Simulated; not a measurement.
AgI (Iodargyrite):

```
I Ag
1.0
     4.59000    0.00000    0.00000
    -2.29500    3.97506    0.00000
     0.00000    0.00000    7.52000
I Ag
2 2
Cartesian
  0.0000 2.6500 3.7600
  2.2950 1.3250 0.0000
  0.0000 2.6500 0.9776
  2.2950 1.3250 4.7376
```

Base run:

| Quantity | Value |
| --- | --- |
| Program | unnamed code |
| Functional | PBEsol |
| Potentials or basis | all-electron LAPW, scalar-relativistic |
| Cutoff | 236 eV (chosen from the basis error) |
| Basis error allowed | 0.002 eV/atom |
| k mesh | 7 × 7 × 4 |
| Occupations | fermi-dirac, width 0.05 eV |
| Spin | no spin polarisation |
| Hubbard terms | Ag d U = 8 eV |

Its results: band gap on the k mesh 1.94 eV, direct; pressure 0.3 GPa; largest force 0.099 eV/Å.

**Question.** The run is repeated on the same cell with these changes: hubbard terms from Ag d U = 8 eV to Ag d U = 6 eV. What comes out?

**Answer.** Band gap on the k mesh 1.82 eV, direct; pressure 0.1 GPa; largest force 0.095 eV/Å.

Caveats: U is the effective U less J, on atomic orbitals that reach past the spheres; spin-orbit coupling is left out, which moves the levels of the heavy elements.

Run times: two timed runs behind this (inputs of 4 atoms) needed 65 s of wall time each, on 2 threads of Intel Xeon at 2.5 GHz (Skylake/Cascade Lake). Launch command: `dft run input.yaml --threads 2 --pin off --max-ram 8192MiB --backend cpu --events-out ev --progress --plain --runs-dir out`. The hosts were shared, and the program was a development build.
